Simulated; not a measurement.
Space group I4/mcm (No. 140). a = 6.500 Å, b = 6.500 Å, c = 5.240 Å, α = 90.00°, β = 90.00°, γ = 90.00°
| atom | site | symmetry | x | y | z |
| --- | --- | --- | --- | --- | --- |
| Zr | 8h | m.2m | 0.1633 | 0.6633 | 0.0000 |
| Ni | 4a | 422 | 0.0000 | 0.0000 | 0.2500 |

Equation of state of this Zr2Ni structure (not necessarily the ground state), with shape and atoms relaxed at each volume where symmetry leaves them free. It has no gap at any of these volumes. Method: DFT PBE, scalar-relativistic, plane waves, PAW.

Settings: cutoff 420 eV, Γ-centred mesh 10×10×10 on the computed 6-atom cell, Gaussian smearing of 0.10 eV; no spin polarisation.

```json
{"V (Å³/atom)": "16.237", "E − E(largest V) (meV/atom)": "61.90", "P (GPa)": "19.39"}
{"V (Å³/atom)": "16.790", "E − E(largest V) (meV/atom)": "5.52", "P (GPa)": "13.43"}
{"V (Å³/atom)": "17.344", "E − E(largest V) (meV/atom)": "-31.72", "P (GPa)": "8.28"}
{"V (Å³/atom)": "17.897", "E − E(largest V) (meV/atom)": "-52.38", "P (GPa)": "3.84"}
{"V (Å³/atom)": "18.451", "E − E(largest V) (meV/atom)": "-58.71", "P (GPa)": "-0.01"}
{"V (Å³/atom)": "19.004", "E − E(largest V) (meV/atom)": "-52.68", "P (GPa)": "-3.33"}
{"V (Å³/atom)": "19.558", "E − E(largest V) (meV/atom)": "-36.07", "P (GPa)": "-6.16"}
{"V (Å³/atom)": "20.296", "E − E(largest V) (meV/atom)": "0.00", "P (GPa)": "-9.36"}
```

Task: Fit a third-order Birch–Murnaghan equation to E(V).

Result: V0 = 18.45 Å³/atom, B0 = 119 GPa, B0' = 3.9.

Spin polarisation was left out, and a magnetic state may lie lower.

Wall time of the runs with 6 atoms in the input, where recorded: PBE fixed-volume relaxation (7 runs), 72 s to 2.1 min each; PBE cell relaxation, 1.9 min. They ran on one thread (processor not recorded). Launch command: `dft run input.yaml --threads 1 --pin off --max-ram 2560MiB --backend cpu --events-out ev --progress --plain --runs-dir out`. This isn't a like-for-like benchmark. The program was a development build.
